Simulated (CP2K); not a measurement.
A run of CP2K 2026.2 is set up as follows.

Contents of sic_charges.inp:

```
&GLOBAL
  PROJECT sic_charges
  RUN_TYPE ENERGY_FORCE
  PRINT_LEVEL LOW
&END GLOBAL
&FORCE_EVAL
  METHOD QS
  STRESS_TENSOR ANALYTICAL
  &DFT
    BASIS_SET_FILE_NAME BASIS_MOLOPT_UZH
    POTENTIAL_FILE_NAME POTENTIAL_UZH
    &MGRID
      CUTOFF 450
      REL_CUTOFF 60
      NGRIDS 5
    &END MGRID
    &QS
      METHOD GPW
      EPS_DEFAULT 1.0E-10
    &END QS
    &KPOINTS
      SCHEME MONKHORST-PACK 10 10 10
      GAMMA_CENTERED T
      SYMMETRY T
      SYMMETRY_BACKEND SPGLIB
    &END KPOINTS
    &SCF
      SCF_GUESS ATOMIC
      EPS_SCF 1.0E-6
      MAX_SCF 100
      ADDED_MOS 10
      CHOLESKY OFF
      EPS_EIGVAL 1.0E-7
      &DIAGONALIZATION ON
        ALGORITHM STANDARD
      &END DIAGONALIZATION
      &MIXING ON
        METHOD BROYDEN_MIXING
        ALPHA 0.4
        BETA 1.5
        NBUFFER 8
      &END MIXING
      &SMEAR ON
        METHOD FERMI_DIRAC
        ELECTRONIC_TEMPERATURE [K] 580.226
      &END SMEAR
    &END SCF
    &XC
      &XC_FUNCTIONAL
        &GGA_X_PBE
        &END GGA_X_PBE
        &GGA_C_PBE
        &END GGA_C_PBE
      &END XC_FUNCTIONAL
    &END XC
    &PRINT
      &KPOINTS ON
      &END KPOINTS
      &MULLIKEN ON
      &END MULLIKEN
      &MO ON
        ENERGIES T
        OCCUPATION_NUMBERS T
        &EACH
          QS_SCF 0
        &END EACH
        ADD_LAST NUMERIC
      &END MO
      &LOWDIN ON
      &END LOWDIN
      &HIRSHFELD ON
        SHAPE_FUNCTION DENSITY
      &END HIRSHFELD
      &VORONOI ON
        VORONOI_RADII UNITY
      &END VORONOI
    &END PRINT
  &END DFT
  &SUBSYS
    &CELL
      ABC 3.0815713524 3.0815713524 3.2060192072
      ALPHA_BETA_GAMMA 61.2759570984 61.2759570979 60.0000000004
      PERIODIC XYZ
    &END CELL
    &COORD
      Si  0.0000000000 0.0000000000 0.0000000000
      C   4.6223570286 2.6687190748 2.0002935161
    &END COORD
    &KIND Si
      BASIS_SET TZVP-MOLOPT-PBE-GTH-q4
      POTENTIAL GTH-PBE-q4
    &END KIND
    &KIND C
      BASIS_SET TZVP-MOLOPT-PBE-GTH-q4
      POTENTIAL GTH-PBE-q4
    &END KIND
    &PRINT
      &ATOMIC_COORDINATES ON
      &END ATOMIC_COORDINATES
      &CELL ON
      &END CELL
      &SYMMETRY ON
      &END SYMMETRY
    &END PRINT
  &END SUBSYS
  &PRINT
    &FORCES ON
    &END FORCES
    &STRESS_TENSOR ON
    &END STRESS_TENSOR
  &END PRINT
&END FORCE_EVAL
```

Potentials or basis: POTENTIAL_UZH Si GTH-PBE-q4, C GTH-PBE-q4; TZVP-MOLOPT-PBE-GTH basis.

The run is started by

```sh
$ OMP_NUM_THREADS=1 cp2k.psmp -i sic_charges.inp -o sic_charges.out
```

Q: Estimate the Mulliken charges.

A: Si +0.43; C -0.43 e.

Q: Predict the Hirshfeld charges.

A: Si +0.29; C -0.29 e.

Q: What does it give for the pressure?

A: -8.0 GPa.

Q: What does it give for the band gap on the k mesh?

A: 1.43 eV, indirect (least direct gap 4.33 eV).

Forces in eV/Å, atoms in the order of the input:
```
Si   0.000  0.000  0.203
C    0.001  0.001 -0.202
```

Caveat: the basis of atomic orbitals isn't converged, which shifts pressures, moduli and gaps. A k mesh can miss the band edges.

Cost: the CP2K run behind this (2 atoms in its input) took 63 s on one thread of Arm Neoverse V1. The host was shared, so the time is rough.
